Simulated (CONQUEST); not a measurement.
# TaN (P-62m) in CONQUEST: a series of runs

Aim: see how the results for TaN move with the level of theory and the settings. Levels: LDA, SOGGA. Tasks: band structure, density of states.

Everything below comes from runs of CONQUEST 1.3. Logs are shortened: lines on timing, memory, paths and dates and some standing lists are left out, and cuts for length are marked.

### Step 1. The structure

Symmetry: P-62m, No. 189, hexagonal system. The conventional cell has a = 5.196 Å, b = 5.196 Å, c = 2.911 Å, α = 90.00°, β = 90.00°, γ = 120.00°. Around Ta (site symmetry -62m) lie 3 N at 2.04 Å. Ta (site symmetry -6) has 6 N at 2.16 Å as nearest neighbours. Around N (site symmetry m2m) lie 5 Ta at 2.04 to 2.16 Å. N (site symmetry m2m) is surrounded by 5 Ta at 2.04 to 2.16 Å.

### Step 2. Band structure, LDA, collinear spin, random start (atoms moved at random, drawn with an rms of 0.15 Å)

Contents of Conquest_input:

```
IO.Title TaN
IO.Coordinates coords.dat
IO.FractionalAtomicCoords T
IO.Iprint 2
IO.Iprint_init 1
General.NumberOfSpecies 6
General.PseudopotentialType hamann
General.DistanceUnits A
General.FunctionalType 2
General.DifferentFunctional T
AtomMove.TypeOfRun static
AtomMove.FullStress T
Grid.GridCutoff 150
DM.SolutionMethod diagon
Diag.MPMesh F
Diag.kT 0.00367493
minE.SCTolerance 1e-6
SC.MaxIters 100
Spin.SpinPolarised T
Spin.FixSpin F
SC.LinearMixingFactor 0.3
SC.MaxPulay 8
minE.SelfConsistent F
General.LoadRho T
Diag.KspaceLines T
Diag.NumKptLines 12
Diag.NumKpts 8
IO.writeDOS T
%block ChemicalSpeciesLabel
1 180.950 Ta_1
2 180.950 Ta_2
3 180.950 Ta_3
4 180.950 Ta_4
5 180.950 Ta_5
6 14.010 N
%endblock
%block Ta_1
Atom.SpinNeUp 6.4950
Atom.SpinNeDn 6.5050
%endblock
%block Ta_2
Atom.SpinNeUp 6.6200
Atom.SpinNeDn 6.3800
%endblock
%block Ta_3
Atom.SpinNeUp 6.4200
Atom.SpinNeDn 6.5800
%endblock
%block Ta_4
Atom.SpinNeUp 6.7000
Atom.SpinNeDn 6.3000
%endblock
%block Ta_5
Atom.SpinNeUp 6.5550
Atom.SpinNeDn 6.4450
%endblock
%block N
Atom.SpinNeUp 2.5000
Atom.SpinNeDn 2.5000
%endblock
%block Diag.KpointLines
0.000000 0.000000 0.000000
0.500000 0.000000 0.000000
0.500000 0.000000 0.000000
0.500000 0.500000 0.000000
0.500000 0.500000 0.000000
0.000000 0.500000 0.000000
0.000000 0.500000 0.000000
0.000000 0.000000 0.000000
0.000000 0.000000 0.000000
0.000000 0.000000 0.500000
0.000000 0.000000 0.500000
0.500000 0.000000 0.500000
0.500000 0.000000 0.500000
0.500000 0.500000 0.500000
0.500000 0.500000 0.500000
0.000000 0.500000 0.500000
0.000000 0.500000 0.500000
0.000000 0.000000 0.500000
0.000000 0.500000 0.000000
0.000000 0.500000 0.500000
0.500000 0.000000 0.500000
0.500000 0.000000 0.000000
0.500000 0.500000 0.000000
0.500000 0.500000 0.500000
%endblock
```

Contents of coords.dat:

```
    2.9110000000     0.0000000000     0.0000000000
    0.0000000000     5.1960000000     0.0000000000
    0.0000000000     0.0000000000     8.9997359960
12
  0.9955380000   0.4995075000   0.5171145000 1 T T T
  0.9955380000   0.9995075000   0.0171145000 2 T T T
  0.5227260000   0.4887600000   0.1724360000 3 T T T
  0.5227260000   0.9887600000   0.6724360000 4 T T T
  0.4982070000   0.0154825000   0.3298415000 4 T T T
  0.4982070000   0.5154825000   0.8298415000 5 T T T
  0.0064180000   0.4037485000   0.0036515000 6 T T T
  0.0064180000   0.9037485000   0.5036515000 6 T T T
  0.0232450000   0.3039845000   0.6871155000 6 T T T
  0.0232450000   0.8039845000   0.1871155000 6 T T T
  0.0264740000   0.3215650000   0.2974970000 6 T T T
  0.0264740000   0.8215650000   0.7974970000 6 T T T
```

Contents of Conquest_input (of the self-consistent run):

```
IO.Title TaN
IO.Coordinates coords.dat
IO.FractionalAtomicCoords T
IO.Iprint 2
IO.Iprint_init 1
General.NumberOfSpecies 6
General.PseudopotentialType hamann
General.DistanceUnits A
General.FunctionalType 2
General.DifferentFunctional T
AtomMove.TypeOfRun static
AtomMove.FullStress T
Grid.GridCutoff 150
DM.SolutionMethod diagon
Diag.MPMesh T
Diag.GammaCentred F
Diag.MPMeshX 6
Diag.MPMeshY 4
Diag.MPMeshZ 2
Diag.kT 0.00367493
minE.SCTolerance 1e-6
SC.MaxIters 100
IO.AtomChargeOutput T
Spin.SpinPolarised T
Spin.FixSpin F
SC.LinearMixingFactor 0.3
SC.MaxPulay 8
IO.DumpChargeDensity T
%block ChemicalSpeciesLabel
1 180.950 Ta_1
2 180.950 Ta_2
3 180.950 Ta_3
4 180.950 Ta_4
5 180.950 Ta_5
6 14.010 N
%endblock
%block Ta_1
Atom.SpinNeUp 6.4950
Atom.SpinNeDn 6.5050
%endblock
%block Ta_2
Atom.SpinNeUp 6.6200
Atom.SpinNeDn 6.3800
%endblock
%block Ta_3
Atom.SpinNeUp 6.4200
Atom.SpinNeDn 6.5800
%endblock
%block Ta_4
Atom.SpinNeUp 6.7000
Atom.SpinNeDn 6.3000
%endblock
%block Ta_5
Atom.SpinNeUp 6.5550
Atom.SpinNeDn 6.4450
%endblock
%block N
Atom.SpinNeUp 2.5000
Atom.SpinNeDn 2.5000
%endblock
```

Potentials or basis: PseudoDojo NC LDA, SZ, grid cutoff 150 Ha.

Command:

```sh
> Conquest   # self-consistent run
> Conquest   # the run along the path, in the same folder
```

Output:

```text
Simulation cell dimensions:     2.9110 A  x     5.1960 A  x     8.9997 A

      Atomic coordinates (A )
         Atom         X         Y         Z  Species
            1    5.4764    4.9047    8.7946        1
            2    5.4764    9.8142    0.2911        2
            3    2.8755    4.7991    2.9326        3
            4    2.8755    9.7087   11.4361        4
            5    2.7406    0.1520    5.6096        4
            6    2.7406    5.0615   14.1131        5
            7    0.0353    3.9644    0.0621        6
            8    0.0353    8.8739    8.5656        6
            9    0.1279    2.9848   11.6858        6
           10    0.1279    7.8943    3.1823        6
           11    0.1456    3.1575    5.0595        6
           12    0.1456    8.0670   13.5631        6
    Using
        This calculation includes non-local pseudopotentials,
         with a maximum core radius of      7.69991177

    Job title: TaN
    Job to be run: static calculation

    Ground state search:
      Support functions represented with PAO basis
      1:1 PAO to SF mapping
      Spin-polarised electrons; population difference free
      Solving for the K matrix using diagonalisation
      Using Fermi-Dirac smearing

    Integration grid size:     32 x   60 x   96

    Integration grid spacing:  0.091 A  x 0.087 A  x 0.094 A

    Number of species:  6
    --------------------------------------------------------
    |   #  mass (au)  Charge (e)  SF Rad (A )  NSF  Label  |
    --------------------------------------------------------
    |   1    180.950      13.000        4.219   10  Ta_1   |
    |   2    180.950      13.000        4.219   10  Ta_2   |
    |   3    180.950      13.000        4.219   10  Ta_3   |
    |   4    180.950      13.000        4.219   10  Ta_4   |
    |   5    180.950      13.000        4.219   10  Ta_5   |
    |   6     14.010       5.000        3.000    4  N      |
    --------------------------------------------------------

WARNING: Functional not compatible with spin; reverting to LDA-PW92        2

    The functional used will be LSDA PW92

           radial cut-off to be used is taken to be max PAO cut-off radius for this species:    7.699912

           greatest ang. mom. for making density from PAOs:  2

           radial cut-off to be used is taken to be max PAO cut-off radius for this species:    7.699912

           greatest ang. mom. for making density from PAOs:  2

           radial cut-off to be used is taken to be max PAO cut-off radius for this species:    7.699912

           greatest ang. mom. for making density from PAOs:  2

           radial cut-off to be used is taken to be max PAO cut-off radius for this species:    7.699912

           greatest ang. mom. for making density from PAOs:  2

           radial cut-off to be used is taken to be max PAO cut-off radius for this species:    7.699912

           greatest ang. mom. for making density from PAOs:  2

           radial cut-off to be used is taken to be max PAO cut-off radius for this species:    5.483972

           greatest ang. mom. for making density from PAOs:  1
    Minimum blocs/proc is     2880. Maximum blocs/proc is     2880
    set_atom_dens: In set_atomic_density, electrons (spin=1):      54.490000000000
    set_atom_dens: In set_atomic_density, electrons (spin=2):      53.510000000000
 matrix_size & matrix_size_padH =           84          84

    Screened ion int: energy:    -313.429182745707 Ha

          Harris-Foulkes Energy            :      -453.261209458318831 Ha
          GroundState Energy (E-(1/2)TS)   :      -453.262520476977045 Ha
          Free Energy (E-TS)               :      -453.263831495635316 Ha
          DFT Total Energy                 :      -453.143952104641642 Ha
          Total number of electrons        :       108.000081894011316
          Number of electrons spin up      :        53.999896788249899
          Number of electrons spin down    :        54.000185105761410
          Spin polarisation (NeUP - NeDN)  :        -0.000288317511512
      | Number of electrons (u/d)=        53.999897       54.000185
      |* band energy as 2Tr[K.H] =      -114.016764561035529 Ha
      |  screened ion-ion energy =      -313.429182745707124 Ha
      |  Ha correction           =        -1.313209740713885 Ha
      |  XC correction           =       -24.502052410862348 Ha
      | GS Energy as E-(1/2)TS   =      -453.262520476977045 Ha
      | Free Energy as E-TS      =      -453.263831495635316 Ha
      |* Harris-Foulkes energy   =      -453.261209458318831 Ha
      |* DFT total energy        =      -453.143952104641642 Ha
      |  estimated accuracy      =        -0.117257353677189 Ha
    get_E_and_F: Change in energy during last step of electronic optimisation:  0.00000E+00

    BIBLIOGRAPHY: Please consider citing the following references in the conquest.bib file

    CONQUEST:         Bowler2002pt, Miyazaki2004, Nakata2020
    Basis:            Bowler2019
    DM:               Bowler:2006xr
    Pseudopotentials: Hamann2013, Bowler2019
    XC functional:    Perdew1992

    Warnings written to file Conquest_warnings; please check
```

It took 19 s on 1 thread of AMD EPYC 9R45 (Zen 5), shared host; peak memory 0.95 GiB.

What came out:

- Band gap along the path: none (metal or under the smearing width)
- Net moment: 0.00 μB per cell

Levels at the corners of the path, in eV from the Fermi level:
Spin up:
```csv
point,band 51,band 52,band 53,band 54,band 55,band 56,band 57,band 58
Γ,-3.09,-2.24,-2.08,-1.13,-0.72,0.02,0.67,1.36
X,-2.80,-1.43,-1.01,0.07,1.14,1.88,1.91,2.19
S,-1.55,-1.55,-0.69,-0.69,1.81,1.82,2.31,2.31
Y,-2.93,-2.93,-2.19,-2.19,0.82,0.82,1.27,1.27
Γ,-3.09,-2.24,-2.08,-1.13,-0.72,0.02,0.67,1.36
Z,-3.15,-3.15,-1.23,-1.23,0.44,0.44,0.77,0.77
U,-2.45,-2.45,-0.08,-0.08,1.02,1.02,1.90,1.90
R,-1.86,-1.64,-1.39,-0.22,0.44,0.83,1.38,2.24
T,-3.29,-2.72,-2.57,-2.19,0.69,1.16,1.42,1.50
Z,-3.15,-3.15,-1.23,-1.23,0.44,0.44,0.77,0.77
Y,-2.93,-2.93,-2.19,-2.19,0.82,0.82,1.27,1.27
T,-3.29,-2.72,-2.57,-2.19,0.69,1.16,1.42,1.50
U,-2.45,-2.45,-0.08,-0.08,1.02,1.02,1.90,1.90
X,-2.80,-1.43,-1.01,0.07,1.14,1.88,1.91,2.19
S,-1.55,-1.55,-0.69,-0.69,1.81,1.82,2.31,2.31
R,-1.86,-1.64,-1.39,-0.22,0.44,0.83,1.38,2.24
```
Spin down:
```tsv
point	band 50	band 51	band 52	band 53	band 54	band 55	band 56	band 57	band 58	band 59
Γ	-3.21	-3.09	-2.24	-2.08	-1.13	-0.72	0.02	0.67	1.36	1.62
X	-3.35	-2.80	-1.43	-1.01	0.07	1.14	1.88	1.91	2.19	2.41
S	-3.54	-1.55	-1.55	-0.69	-0.69	1.81	1.82	2.31	2.31	2.53
Y	-3.79	-2.93	-2.93	-2.19	-2.19	0.82	0.82	1.27	1.27	1.87
Γ	-3.21	-3.09	-2.24	-2.08	-1.13	-0.72	0.02	0.67	1.36	1.62
Z	-3.83	-3.15	-3.15	-1.23	-1.23	0.44	0.44	0.77	0.77	1.17
U	-3.54	-2.45	-2.45	-0.08	-0.08	1.02	1.02	1.90	1.90	2.63
R	-3.06	-1.86	-1.64	-1.39	-0.22	0.44	0.83	1.38	2.24	2.65
T	-3.59	-3.29	-2.72	-2.57	-2.19	0.69	1.16	1.42	1.50	1.94
Z	-3.83	-3.15	-3.15	-1.23	-1.23	0.44	0.44	0.77	0.77	1.17
Y	-3.79	-2.93	-2.93	-2.19	-2.19	0.82	0.82	1.27	1.27	1.87
T	-3.59	-3.29	-2.72	-2.57	-2.19	0.69	1.16	1.42	1.50	1.94
U	-3.54	-2.45	-2.45	-0.08	-0.08	1.02	1.02	1.90	1.90	2.63
X	-3.35	-2.80	-1.43	-1.01	0.07	1.14	1.88	1.91	2.19	2.41
S	-3.54	-1.55	-1.55	-0.69	-0.69	1.81	1.82	2.31	2.31	2.53
R	-3.06	-1.86	-1.64	-1.39	-0.22	0.44	0.83	1.38	2.24	2.65
```

Caveat: the log labels positions in bohr as Å; the atomic basis is small; the box holds several primitive cells, so bands are folded and the points are those of the box's own zone; spin-orbit coupling is left out, which moves the levels of the heavy elements; the basis of atomic orbitals isn't converged, which shifts pressures, moduli and gaps.

### Step 3. Density of states, SOGGA

Contents of Conquest_input:

```
IO.Title TaN
IO.Coordinates coords.dat
IO.FractionalAtomicCoords T
IO.Iprint 2
IO.Iprint_init 1
General.NumberOfSpecies 2
General.PseudopotentialType hamann
General.FunctionalType -150130
General.DifferentFunctional T
General.NetCharge 1
AtomMove.TypeOfRun static
AtomMove.FullStress T
Grid.GridCutoff 120
DM.SolutionMethod diagon
Diag.MPMesh T
Diag.GammaCentred F
Diag.MPMeshX 9
Diag.MPMeshY 5
Diag.MPMeshZ 3
Diag.kT 0.00183747
minE.SCTolerance 1e-6
Diag.SmearingType 1
Diag.MPOrder 1
SC.MaxIters 100
IO.AtomChargeOutput T
IO.writeDOS T
IO.write_proj_DOS T
%block ChemicalSpeciesLabel
1 180.950 Ta
2 14.010 N
%endblock
```

Contents of coords.dat:

```
    5.5009927488     0.0000000000     0.0000000000
    0.0000000000     9.8190169436     0.0000000000
    0.0000000000     0.0000000000    17.0070362264
12
  0.0000000000   0.0000000000   0.0000000000 1 T T T
  0.0000000000   0.5000000000   0.5000000000 1 T T T
  0.5000000000   0.0000000000   0.6666666670 1 T T T
  0.5000000000   0.5000000000   0.1666666670 1 T T T
  0.5000000000   0.0000000000   0.3333333330 1 T T T
  0.5000000000   0.5000000000   0.8333333330 1 T T T
  0.0000000000   0.3928500000   0.0000000000 2 T T T
  0.0000000000   0.8928500000   0.5000000000 2 T T T
  0.0000000000   0.3035750000   0.6964250000 2 T T T
  0.0000000000   0.8035750000   0.1964250000 2 T T T
  0.0000000000   0.3035750000   0.3035750000 2 T T T
  0.0000000000   0.8035750000   0.8035750000 2 T T T
```

Contents of Conquest_input (lines added for PostProcessCQ):

```
Process.Job pdos
Process.min_DOS_E -0.9667
Process.max_DOS_E 0.3333
Process.sigma_DOS 0.002
Process.n_DOS 301
Process.pDOS_l_resolved T
```

Potentials or basis: PseudoDojo NC PBEsol, SZP, grid cutoff 120 Ha.

Command:

```sh
> Conquest
> PostProcessCQ   # after the lines are added to Conquest_input
```

It took 2.7 min on 1 thread of Intel Xeon Platinum 8259CL at 2.50GHz (Skylake/Cascade Lake), shared host; peak memory 1.2 GiB.

These settings aren't checked as converged (typed here: Diag.GammaCentred = F): the numbers below hold their error.

Results:

* Free energy: -12312.0420 eV
* Band gap on the k mesh: none (metal or under the smearing width)
* Mulliken charges: Ta +0.44, +0.60; N -0.71 e

Caveat: the cell carries a net charge on a neutralising background, which shifts energy and pressure; the atomic basis is small; Mulliken charges move with the basis; the basis of atomic orbitals isn't converged, which shifts pressures, moduli and gaps.
